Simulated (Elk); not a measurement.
**Doping LuPd3 through the nuclear charge of Pd**

The nuclei carry fractional charges, and the cell as many electrons: an alchemical model of alloying.

The cell is held:

```
cell (Å)
  4.0290 0.0000 0.0000
  0.0000 4.0290 0.0000
  0.0000 0.0000 4.0290
atom  nuclear charge  fractional position
  1  71.00  0.0000 0.0000 0.0000
  2  46.00  0.0000 0.5000 0.5000
  3  46.00  0.5000 0.0000 0.5000
  4  46.00  0.5000 0.5000 0.0000
```

The cell is entry 1523562 of the Crystallography Open Database, unrelaxed.

Computed with Elk 11.2.3 (with local patches); functional PBE, scalar-relativistic. Settings: a Γ-centred 7×7×7 k mesh, Fermi–Dirac smearing of 0.054 eV, R·Kmax = 7.5, lmax = 8, sphere radii Lu 2.65, Pd 2.46 bohr, no spin polarisation. Methods: all-electron APW+lo with Dirac cores.

Spin–orbit coupling is left out of the bands (the Dirac cores keep it), which matters for the heavy atoms. Elk's basis wasn't converged run by run.

Atoms 2, 3, 4 change charge, and the electrons follow. A fractional atom takes the basis of the next heavier element. The Lu 4d5/2 level counts as depth below the Fermi level (valence top where gapped). N(EF) comes from the interpolated density of states, gaps from the mesh and a band path.

```
                              charges  gap (eV)  N(EF), interpolated DOS (states/eV/atom)  sphere electrons − Z, atom 2  interstitial electrons  Lu 4d5/2 (eV)
                           46.00 (Pd)      0.00                                      0.54                        -1.179                   5.353         182.03
                        46.15 (Pd–Ag)      0.00                                      0.23                        -1.176                   5.343         182.17
                        46.49 (Pd–Ag)      0.00                                         ?                        -1.170                   5.340         183.47
host + 1.47 e on a uniform background      0.00                                      0.68                        -0.978                       ?         183.89
```

(1) What belongs in the row "46.49 (Pd–Ag)", column "N(EF), interpolated DOS (states/eV/atom)"?

(2) Fill in "interstitial electrons" for the row "host + 1.47 e on a uniform background".

(3) One more run of the series gave gap (eV) = 0.00, N(EF), interpolated DOS (states/eV/atom) = 0.29, sphere electrons − Z, atom 2 = -1.175, interstitial electrons = 5.342, Lu 4d5/2 (eV) = 182.14. Which charges did it have?

(4) Test the rigid-band picture on the row 46.15 (Pd–Ag).

Results:

(1) 0.61.

(2) 5.968.

(3) 46.10 (Pd–Ag). This is the case that was computed; others weren't tested.

(4) It adds 0.45 electrons a cell. With a mean N(EF) of 1.54 states/eV a cell, rigid bands would move the Fermi level by +0.29 eV. The Lu 4d5/2 level deepens by +0.14 eV. The two needn't agree, since the added charge also shifts the potential at the watched atom.

Run times: 5 timed runs behind this (inputs of 4 atoms) needed 70 to 75 s of wall time each (median 73 s), on one thread of Arm Neoverse N1. Launch command: `OMP_NUM_THREADS=1 elk`. The machines were shared with other jobs, which can slow a run.
